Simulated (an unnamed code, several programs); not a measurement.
K₂S₃ (started from an entry of an open crystallographic database), relaxed with PBE in the unnamed code (plane waves, PAW): the symmetry is Cmc2_1 (No. 36, orthorhombic); a = 7.345 Å, b = 10.232 Å, c = 7.580 Å in the conventional setting, 28.49 Å³ an atom. K is surrounded by 7 S at 3.24–3.37 Å; K is surrounded by 8 S at 3.14–3.60 Å; S is surrounded by 1 S at 2.11 Å and 6 K at 3.25–3.43 Å; S is surrounded by 2 S at 2.11 Å and 3 K at 3.14–3.60 Å. The cell was then scaled with its shape and fractional coordinates held, which makes it stiffer than a relaxed compression. (Simulation; spin polarisation is off.)

| V (Å³/atom) | E (meV/atom) |
| --- | --- |
| 26.776 | 10.59 |
| 28.485 | 0.00 |
| 29.340 | 2.25 |
| 30.194 | 8.54 |

**Question.** Pass a cubic E = c₀ + c₁u + c₂u² + c₃u³, with u = V − 28.699 Å³, through these points.

**Answer.** c₀ = 0.14, c₁ = +1.350, c₂ = 3.148, c₃ = -0.1970 (meV and Å³).

**Question.** Where is the minimum, and what bulk modulus follows?

**Answer.** dE/du = 0 at u = -0.210, so V₀ = 28.49 Å³. B = V₀ d²E/dV² = 28.49 × (2c₂ + 6c₃u) = 28.49 × 6.545 = 186 meV/Å³, and 1 meV/Å³ is 0.16022 GPa: 30 GPa. A third-order Birch-Murnaghan fit to all five points gives 28.48 Å³ and 30 GPa.

**Question.** Predict the energy and the pressure at the withheld volume, 27.631 Å³.

**Answer.** With u = -1.068: E ≈ 2.53 meV and P = −dE/dV ≈ +0.97 GPa. The run gives 2.50 meV and, from its stress, +0.96 GPa.

Time and hardware: 5 of the runs behind this (PBE single point; inputs of 10 atoms) needed 9 to 11 s of wall time each (median 10 s), on 2 threads of AMD EPYC 7R43 (Zen 3). Launch command: `dft run input.yaml --threads 2 --pin off --max-ram 3686MiB --backend cpu --events-out ev --progress --plain --runs-dir out`. The hosts were shared with other jobs. The unnamed code was a development build.
